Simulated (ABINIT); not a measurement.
# Au (Fm-3m) in ABINIT: a series of runs, part 2 of 2

ABINIT 10.8.3 (patched build).

### Step 3. Band structure, LDA-Teter

Contents of run.abi:

```
ndtset 2

pp_dirpath "./"
pseudos "Au.upf"

acell 3*1.0 Angstrom
rprim
     0.0000000000     2.0350000000     2.0350000000
     2.0350000000     0.0000000000     2.0350000000
     2.0350000000     2.0350000000     0.0000000000
ntypat 1
znucl 79
natom 1
typat 1
xred
     0.0000000000     0.0000000000     0.0000000000

ecut 32.0

ixc 1

occopt 3
tsmear 0.00183747

nstep 100

iomode 3
prtwf 0
prteig 0
prtebands 0
enunit 1
prtden1 1
prtvha1 1
prtvclmb1 1
prtpot1 1
prtelf1 1

kptopt1 1
ngkpt1 11 11 11
nshiftk1 1
shiftk1 0.0 0.0 0.0
nband1 14
tolvrs1 1.0e-10

iscf2 -2
getden2 1
nband2 18
nbdbuf2 2
tolwfr2 1.0e-12
kptopt2 -9
ndivsm2 6
prteig2 1
kptbounds2
     0.0000000000     0.0000000000     0.0000000000
     0.5000000000     0.0000000000     0.5000000000
     0.5000000000     0.2500000000     0.7500000000
     0.3750000000     0.3750000000     0.7500000000
     0.0000000000     0.0000000000     0.0000000000
     0.5000000000     0.5000000000     0.5000000000
     0.6250000000     0.2500000000     0.6250000000
     0.5000000000     0.2500000000     0.7500000000
     0.5000000000     0.5000000000     0.5000000000
     0.3750000000     0.3750000000     0.7500000000
```

Potentials or basis: PseudoDojo NC SR LDA v0.4.1 standard.

Started as:

```
$ abinit run.abi > log 2>&1
```

run.abo:

```text
.Version 10.8.3 of ABINIT
 DATASET    1 : space group Fm -3 m (#225); Bravais cF (face-center cubic)
================================================================================
 Values of the parameters that define the memory need for DATASET  1.
     intxc =       0    ionmov =       0      iscf =       7    lmnmax =       7
     lnmax =       7     mgfft =      30  mpssoang =       4    mqgrid =    3001
     natom =       1  nloc_mem =       1    nspden =       1   nspinor =       1
    nsppol =       1      nsym =      48    n1xccc =    2501    ntypat =       1
    occopt =       3   xclevel =       1
       mpw =         998          nfft =       27000          nkpt =          56
================================================================================
================================================================================

 DATASET    2 : space group Fm -3 m (#225); Bravais cF (face-center cubic)
================================================================================
 Values of the parameters that define the memory need for DATASET  2.
     intxc =       0    ionmov =       0      iscf =      -2    lmnmax =       7
     lnmax =       7     mgfft =      30  mpssoang =       4    mqgrid =    3001
     natom =       1  nloc_mem =       1    nspden =       1   nspinor =       1
    nsppol =       1      nsym =      48    n1xccc =    2501    ntypat =       1
    occopt =       3   xclevel =       1
       mpw =        1002          nfft =       27000          nkpt =         103
================================================================================
================================================================================

--------------------------------------------------------------------------------
------------- Echo of variables that govern the present computation ------------
--------------------------------------------------------------------------------
 -outvars: echo values of preprocessed input variables --------
            acell      1.8897261259E+00  1.8897261259E+00  1.8897261259E+00 Bohr
              amu      1.96966540E+02
             ecut      3.20000000E+01 Hartree
           enunit           1
           getden1          0
           getden2          1
             iscf1          7
             iscf2         -2
                       outvar_i_n : Printing only first  50 k-points.
           jdtset        1    2
[... 992 lines left out ...]

 Mean square residual over all n,k,spin=   40.044E-14; max=  99.846E-14
 reduced coordinates (array xred) for    1 atoms
       0.000000000000      0.000000000000      0.000000000000

 cartesian coordinates (angstrom) at end:
    1      0.00000000000000     0.00000000000000     0.00000000000000
 length scales=  1.889726125908  1.889726125908  1.889726125908 bohr
              =  1.000000000000  1.000000000000  1.000000000000 angstroms
 Eigenvalues (   eV  ) for nkpt= 103  k points:
 kpt#   1, nband= 18, wtk=  1.00000, kpt=  0.0000  0.0000  0.0000 (reduced coord)
 -92.88485  -44.00840  -44.00840  -44.00840    2.83544    8.15995    8.15995    8.15995
   9.72825    9.72825   27.37959   31.36827   31.36827   31.36827   36.45514   40.92495
  40.92495   40.92495
 kpt#   2, nband= 18, wtk=  1.00000, kpt=  0.0294  0.0000  0.0294 (reduced coord)
 -92.88529  -44.01041  -44.00926  -44.00926    2.87621    8.13810    8.17855    8.17855
   9.70470    9.73752   27.43084   31.21608   31.34948   31.34948   36.73276   40.35020
  40.35020   40.95318
 kpt#   3, nband= 18, wtk=  1.00000, kpt=  0.0588  0.0000  0.0588 (reduced coord)
 -92.88483  -44.01604  -44.01149  -44.01149    2.99867    8.07384    8.23421    8.23421
   9.63561    9.76512   27.58244   30.84553   31.28137   31.28137   37.47015   39.43285
  39.43285   41.02413
 kpt#   4, nband= 18, wtk=  1.00000, kpt=  0.0882  0.0000  0.0882 (reduced coord)
 -92.88423  -44.02527  -44.01513  -44.01513    3.20020    7.97084    8.32644    8.32644
   9.52573    9.81032   27.82796   30.40166   31.12957   31.12957   38.40589   38.60204
  38.60204   39.67593
 kpt#   5, nband= 18, wtk=  1.00000, kpt=  0.1176  0.0000  0.1176 (reduced coord)
[... 381 lines left out ...]
  10.76809   15.82019   16.61893   22.83240   27.20828   29.60114   38.33050   38.38699
  39.41631   45.22396
 kpt# 101, nband= 18, wtk=  1.00000, kpt=  0.4000  0.4000  0.7000 (reduced coord)
 -92.87050  -44.18759  -44.13963  -44.07128    6.51376    7.32256    8.56815    9.60380
  10.75061   16.02007   17.26847   21.61718   26.59000   29.99902   38.20392   38.52201
  39.10458   45.74378
 kpt# 102, nband= 18, wtk=  1.00000, kpt=  0.3875  0.3875  0.7250 (reduced coord)
 -92.86994  -44.18448  -44.14684  -44.07558    6.43823    7.15532    8.78103    9.84533
  10.76416   16.29502   17.72682   20.65002   26.00573   30.31988   37.51801   38.65629
  39.50043   45.82761
 kpt# 103, nband= 18, wtk=  1.00000, kpt=  0.3750  0.3750  0.7500 (reduced coord)
 -92.86943  -44.18891  -44.14373  -44.07911    6.34735    6.98559    9.02041   10.01874
  10.82624   16.67455   17.56486   20.37729   25.48876   30.54903   36.75393   38.79241
  40.09544   45.91827

== END DATASET(S) ==============================================================
================================================================================

 -outvars: echo values of variables after computation  --------
            acell      1.8897261259E+00  1.8897261259E+00  1.8897261259E+00 Bohr
           etotal1    -1.4755947114E+02
            fcart1    -0.0000000000E+00 -0.0000000000E+00 -0.0000000000E+00
            rprim      0.0000000000E+00  2.0350000000E+00  2.0350000000E+00
                       2.0350000000E+00  0.0000000000E+00  2.0350000000E+00
                       2.0350000000E+00  2.0350000000E+00  0.0000000000E+00
           strten1     1.6937492729E-04  1.6937492729E-04  1.6937492729E-04
                       0.0000000000E+00  0.0000000000E+00  0.0000000000E+00
 Calculation completed.
```

What came out:

```
Free energy                                           : -4015.2978 eV
Band gap on the k mesh                                : none (metal or under the smearing width)
Valence electrons inside the program's atomic spheres : Au 15.57 (radii [1.0584] Å)
```

Levels at the corners of the path, in eV from the Fermi level:
| point | band 6 | band 7 | band 8 | band 9 | band 10 | band 11 | band 12 | band 13 |
| --- | --- | --- | --- | --- | --- | --- | --- | --- |
| Γ | -4.74 | -4.74 | -4.74 | -3.17 | -3.17 | 14.48 | 18.47 | 18.47 |
| X | -6.85 | -1.98 | -1.61 | -1.61 | 0.91 | 5.77 | 9.95 | 9.95 |
| W | -5.23 | -5.23 | -3.34 | -1.61 | 4.66 | 6.29 | 6.29 | 9.50 |
| K | -5.92 | -3.88 | -2.88 | -2.07 | 3.77 | 4.66 | 7.48 | 12.59 |
| Γ | -4.74 | -4.74 | -4.74 | -3.17 | -3.17 | 14.48 | 18.47 | 18.47 |
| L | -4.78 | -4.78 | -1.94 | -1.94 | -1.07 | 3.07 | 13.94 | 17.09 |
| U | -5.92 | -3.88 | -2.88 | -2.07 | 3.77 | 4.66 | 7.48 | 12.59 |
| W | -5.23 | -5.23 | -3.34 | -1.61 | 4.66 | 6.29 | 6.29 | 9.50 |
| L | -4.78 | -4.78 | -1.94 | -1.94 | -1.07 | 3.07 | 13.94 | 17.09 |
| K | -5.92 | -3.88 | -2.88 | -2.07 | 3.77 | 4.66 | 7.48 | 12.59 |

Caveat: the cutoff is too short for stress, so the log's stress isn't used; spin-orbit coupling is left out, which moves the levels of the heavy elements.

### Step 4. Band structure, LDA

Contents of run.abi:

```
# Datasets: ground state, then fixed potential
ndtset 2

# Pseudopotentials
pp_dirpath "./"
pseudos "Au.hgh"

# Structure
acell 5.4384893002 5.4384893002 5.4384893002
rprim
     0.0000000000     0.7071067812     0.7071067812
     0.7071067812     0.0000000000     0.7071067812
     0.7071067812     0.7071067812     0.0000000000
ntypat 1
znucl 79
natom 1
typat 1
xcart
     0.0000000000     0.0000000000     0.0000000000 Angstrom

# Plane-wave basis
ecut 435.382180 eV

# Exchange and correlation
ixc 7

# Bands and occupations
occopt 3
tsmear 0.00183747

# SCF cycle
nstep 100

# Output
iomode 3
prtwf 0
prteig 0
prtebands 0
prtden1 1

# Dataset 1
kptopt1 1
ngkpt1 11 11 11
nshiftk1 1
shiftk1 0.0 0.0 0.0
nband1 5
tolvrs1 1.0e-10

# Dataset 2: bands along G-X-W-K-G-L-U-W-L-K
iscf2 -2
getden2 1
nband2 9
nbdbuf2 2
tolwfr2 1.0e-12
kptopt2 -9
ndivsm2 6
prteig2 1
kptbounds2
     0.0000000000     0.0000000000     0.0000000000
     0.5000000000     0.0000000000     0.5000000000
     0.5000000000     0.2500000000     0.7500000000
     0.3750000000     0.3750000000     0.7500000000
     0.0000000000     0.0000000000     0.0000000000
     0.5000000000     0.5000000000     0.5000000000
     0.6250000000     0.2500000000     0.6250000000
     0.5000000000     0.2500000000     0.7500000000
     0.5000000000     0.5000000000     0.5000000000
     0.3750000000     0.3750000000     0.7500000000
```

Potentials or basis: HGH LDA.

Started as:

```
$ abinit run.abi > log 2>&1
```

Results (log left out):

* Free energy: -15.4561 eV
* Pressure: -64.4 GPa
* Band gap on the k mesh: none (metal or under the smearing width)
* Valence electrons inside the program's atomic spheres: Au 0.20 (radii [1.0584] Å)

Levels at the corners of the path, in eV from the Fermi level:
```tsv
point	band 1	band 2	band 3	band 4
Γ	-7.57	16.99	17.88	17.88
X	4.66	7.26	14.83	15.36
W	8.34	8.34	9.50	10.33
K	6.63	7.43	8.64	15.93
Γ	-7.57	16.99	17.88	17.88
L	1.12	3.29	16.90	17.47
U	6.63	7.43	8.64	15.93
W	8.34	8.34	9.50	10.33
L	1.12	3.29	16.90	17.47
K	6.63	7.43	8.64	15.93
```

Caveat: the pressure on the cell as given is tens of GPa; spin-orbit coupling is left out, which moves the levels of the heavy elements; HGH potentials are hard and often keep d shells in the core, so these values are rough.
